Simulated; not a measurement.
Structures of AlCu: which is lowest?

Plane-wave DFT with scalar-relativistic PAW potentials, cutoff 420 eV, Γ-centred meshes chosen by cell and gap, Gaussian smearing with energies taken to zero width. Every cell was relaxed (cell and atoms) in a run of its own, within the symmetry of its start. Functional: PBEsol.

Relaxed structures (starts from databases or built by putting these elements on another compound's sites):
A. P-1, 10 atoms in the computed cell, a = 4.059 Å, b = 6.307 Å, c = 6.320 Å, α = 65.4°, β = 71.3°, γ = 71.2°; sites (symmetry × multiplicity) Al -1 × 1 + 1 × 2 + 1 × 2, Cu -1 × 1 + 1 × 2 + 1 × 2; start: database
B. Pm-3m, 2 atoms in the computed cell, a = 2.956 Å; sites (symmetry × multiplicity) Al m-3m × 1, Cu m-3m × 1; start: database
C. P-6m2, 2 atoms in the computed cell, a = 2.754 Å, c = 4.028 Å; sites (symmetry × multiplicity) Al -6m2 × 1, Cu -6m2 × 1; start: built

Problem. Rank them by energy. Could pressure change the order?

Solution.
```tsv
structure	group	E − E(lowest) (meV/atom)	V (Å³/atom)	gap on mesh (eV)
A	P-1	0.0	13.60	0.00
B	Pm-3m	78	12.91	0.00
C	P-6m2	108	13.23	0.00
```

A is lowest, 78 meV/atom under B. B is denser by 0.69 Å³/atom, so pressure favours it: ΔE/ΔV, with ΔE in eV and 1 eV/Å³ = 160.2 GPa, gives about 18 GPa for equal enthalpy if both cells were rigid; at such pressures compression changes ΔV much, so this is a scale only. Other structures may lie lower than all of these, and vibrations aren't counted.

Timing: 3 timed runs behind this (PBEsol cell relaxation; inputs of 2 to 10 atoms) took 11 s to 5.7 min of wall time each, on 1 to 2 threads of AMD EPYC 7R43 (Zen 3) or Arm Neoverse V1 (where recorded). Launch command of the longest: `dft run input.yaml --threads 2 --pin off --max-ram 5120MiB --backend cpu --events-out ev --progress --plain --runs-dir out`. Some hosts were shared, so the times are rough. The program was a development build.
